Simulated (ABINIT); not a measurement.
Write the native input for ABINIT 10.8.3 (patched build) that does the following.

| Quantity | Value |
| --- | --- |
| Task | single point |
| Functional | PBE |
| Potentials or basis | JTH PAW PBE v2.0 |
| Cutoff | 599 eV |
| k mesh | 10 × 10 × 10 |
| Occupations | fermi-dirac, width 0.05 eV |
| Spin | no spin polarisation |
| Fine-grid cutoff | 1197.3 eV |
| Exchange and correlation inside the PAW spheres | full angular mesh (pawxcdev 0, this build's default; the released program takes 1) |

The system is TiPd.

```
CELL_PARAMETERS angstrom
3.18000 0.00000 0.00000
0.00000 3.18000 0.00000
0.00000 0.00000 3.18000
ATOMIC_POSITIONS crystal
Pd 0.00000 0.00000 0.00000
Ti 0.50000 0.50000 0.50000
```

The input as run:

run.abi

```
# Pseudopotentials
pp_dirpath "./"
pseudos "Pd.GGA_PBE-JTH.xml, Ti.GGA_PBE-JTH.xml"

# Structure
acell 3*1.0
rprim
     6.0093290763     0.0000000000     0.0000000000
     0.0000000000     6.0093290763     0.0000000000
     0.0000000000     0.0000000000     6.0093290763
ntypat 2
znucl 46 22
natom 2
typat 1 2
xred
     0.0000000000     0.0000000000     0.0000000000
     0.5000000000     0.5000000000     0.5000000000

# Plane-wave basis
ecut 598.650497 eV
pawecutdg 44.0

# k points
kptopt 1
ngkpt 10 10 10
nshiftk 1
shiftk 0.0 0.0 0.0

# Exchange and correlation
ixc 11

# Bands and occupations
nband 19
occopt 3
tsmear 0.05 eV

# SCF cycle
nstep 100
tolvrs 1.0e-9

# Output
iomode 3
prtwf 0
prtden 0
prteig 0
prtebands 0
enunit 2
```

Potentials or basis: JTH PAW PBE v2.0.

Run with:

```sh
$ abinit run.abi > log 2>&1
```

Results of the run:

| Quantity | Value |
| --- | --- |
| Pressure | -0.3 GPa |
| Band gap on the k mesh | none (metal or under the smearing width) |
| Valence electrons inside the program's atomic spheres | Pd 16.99; Ti 10.07 |

Run time: 40 s on 1 thread of AMD EPYC 9R45 96-Core Processor (Zen 5), on a shared host, peak memory 0.13 GiB.
